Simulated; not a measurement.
## Competing spin states in BaMn2P2

```xyz
5
Lattice="-2.0185 2.0185 6.5305 2.0185 -2.0185 6.5305 2.0185 2.0185 -6.5305" Properties=species:S:1:pos:R:3 pbc="T T T"
Ba    0.0000    0.0000    0.0000
Mn    0.0000    2.0185    3.2652
Mn    2.0185    0.0000    3.2652
P     0.0000    0.0000    4.6628
P     0.0000    0.0000    8.3982
```

Method: PBE, PAW datasets, plane waves to 420 eV, 8×8×8 Γ-centred mesh, fermi-dirac occupations of width 0.050 eV. The atoms are fixed and numbered as listed; spin is collinear, without spin-orbit coupling.

The cycle has several fixed points for this cell. Moments (μB):

```json
{"state": "A", "Mn2": "2.19", "Mn3": "2.19", "other atoms together": "-0.22", "size of the net moment a cell": "4.36"}
{"state": "B", "Mn2": "3.30", "Mn3": "-3.30", "other atoms together": "0.00", "size of the net moment a cell": "0.00"}
{"state": "C", "Mn2": "0.00", "Mn3": "0.00", "other atoms together": "0.00", "size of the net moment a cell": "0.00"}
```

Site moments are taken in small spheres that don't touch (radius about 0.4 of the atom's shortest bond), so those of the magnetic atoms read low, and they needn't add up to the net moment. State C was run without spin polarisation.

Question: Which state has the lowest energy at zero smearing, and how far up are the others?

Answer: State B (antiparallel, compensated) is lowest; A (parallel moments) lies 146 meV above it, C (without moments) lies 302 meV above it, all counted an atom of the cell.

Question: What does magnetism gain here?

Answer: 302 meV an atom of the cell, or 754 meV for each Mn atom, against state C, which has none. A run without spin would miss this and give wrong energies and forces. That state isn't the paramagnet, which keeps its moments, so this is no ordering energy.

The cell is that of a Crystallography Open Database entry, unchanged.

Caveats: only orders that fit this cell and collinear spins were tried, so the true order may need a larger cell or canted moments; atoms and cell are not relaxed, and each state would relax in its own way; the k mesh is coarse, so differences of a few meV are uncertain where a state is a metal; one start a pattern, so a lower state of the same pattern may exist; the atoms stand off equilibrium, with forces up to 0.7 eV/Å.
